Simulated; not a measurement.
# BaLiF3 (Pm-3m)

Theory: DFT PBE, scalar-relativistic, plane waves, PAW.

Plane waves to 420 eV, a k mesh through Γ of 6×6×6 on the computed 5-atom cell and Gaussian smearing (0.02 eV); no spin polarisation.

The structure is relaxed at this level of theory with its symmetry kept. Whether it is the stable form of this composition wasn't checked.

It takes space group Pm-3m (No. 221, cubic). The conventional cell has a = 4.035 Å, b = 4.035 Å, c = 4.035 Å, α = 90.00°, β = 90.00°, γ = 90.00°. Ba (site symmetry m-3m) is surrounded by 12 F at 2.85 Å. Around Li (site symmetry m-3m) lie 6 F at 2.02 Å. Around F (site symmetry 4/mmm) lie 2 Li at 2.02 Å.

| Quantity | Value |
| --- | --- |
| Volume per atom | 88.6 bohr³ |
| Formation energy from the elements' standard states (uncorrected) | -3.489 eV/atom |
| Kohn–Sham band gap | 6.67 eV, direct at Γ |
| Löwdin character of the top 1 eV of the valence band | F 2p 97 % |
| Electron masses at the edge by Cartesian direction of the standard setting (m_e; degenerate bands sorted by energy; no spin-orbit coupling) | x: 0.76, 0.51; y: 0.76, 0.51; z: 0.76, 0.51 |
| Hole masses at the edge by Cartesian direction of the standard setting (m_e; degenerate bands sorted by energy; no spin-orbit coupling) | x: 3.2, 3.2, 1.0; y: 3.2, 3.2, 1.0; z: 3.2, 3.2, 1.0 |
| Bulk modulus | 68 GPa |
| Its pressure derivative | 4.6 |
| Electronic dielectric constant xx, yy, zz of the standard setting (independent particles) | 2.7, 2.7, 2.7 |
| Bader charges (e) | Ba (1 in the cell) 1.68, Li (1 in the cell) 0.90, F (3 in the cell) -0.86 |

Spin-orbit coupling is left out, which matters for the bands of heavy elements.

Symmetry holds off the tilts and polar distortions that many cubic perovskites undergo.

Time and hardware: 14 of the runs behind this took 1.8 to 44 s of wall time each (median 2.7 s), on one thread of Arm Neoverse V1 (where recorded). Of these: PBE single point (8 runs), 1.8 to 24 s each; PBE cell relaxation, 12 s. Launch command of the longest: `dft run input.yaml --threads 1 --pin off --max-ram 2560MiB --backend cpu --events-out ev --progress --plain --runs-dir out`. The times give a sense of scale, and aren't a controlled comparison. Some hosts were shared with other jobs. The program was a development build.
